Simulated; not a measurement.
**WO3: enthalpy against pressure**

WO3, Pm-3m, a = 3.827 Å. This ideal cubic frame isn't the form found at ambient conditions: the real crystal tilts its octahedra, which makes it much softer and changes the gap. The program: PBE+U, PAW, 420 eV, Γ-centred 8×8×8 mesh on 4 atoms, Gaussian smearing 0.02 eV; U_eff W 6.20 eV; no spin polarisation. Cell and atoms are relaxed at each pressure, and no other structure is tried, so the rows at high pressure may lie past a change of phase. y is the enthalpy over the state at zero pressure; there V0 = 14.015 Å³/atom. The pressures are the targets, met within 0.04 GPa.

```tsv
P (GPa)	y (eV/atom)
-1.0	-0.0877
0.0	0.0000
1.0	0.0872
4.0	0.3470
12.0	1.0250
25.0	?
50.0	4.0257
90.0	6.9105
```

Problem. Fit y = c1 P + c2 P² + c3 P³ to the other rows, say what c1 and c2 mean, and predict the missing value.

Solution. Least squares on the rows shown. y = 0.087270 P − 0.00015839 P² + 4.6524×10⁻⁷ P³. Since dH/dP = V, c1 is V0: 0.087270 eV/GPa × 160.2 = 13.981 Å³ against 14.015; c2 = −V0/(2B0) gives B0 = 275 GPa, where a Birch–Murnaghan fit to the volumes of the same runs (not shown) gives 235 GPa: a cubic over this range folds the higher terms into c2. At P = 25.0 the fit asked for gives 2.0900 eV/atom. The run gave 2.0881 eV/atom, so the fit is 0.0019 eV/atom too high, 0.027 % of the span of the series, against an rms of 0.0002 eV/atom on the fitted rows. With a term in P⁴ added, a fit to the same known rows predicts 2.0876 eV/atom, so most of the miss is curvature that the known rows already hold.

Spin–orbit coupling is left out, which can shift energies with elements as heavy as these.

Cost: 16 of the runs behind this (inputs of 4 atoms) needed 5.8 to 30 s of wall time each (median 18 s), on one thread of various AMD EPYC and Arm Neoverse processors. Of these: PBE+U cell relaxation, 21 s. Launch command: `dft run input.yaml --threads 1 --pin off --max-ram 2560MiB --backend cpu --events-out ev --progress --plain --runs-dir out`. The hosts were shared, and the program was a development build.
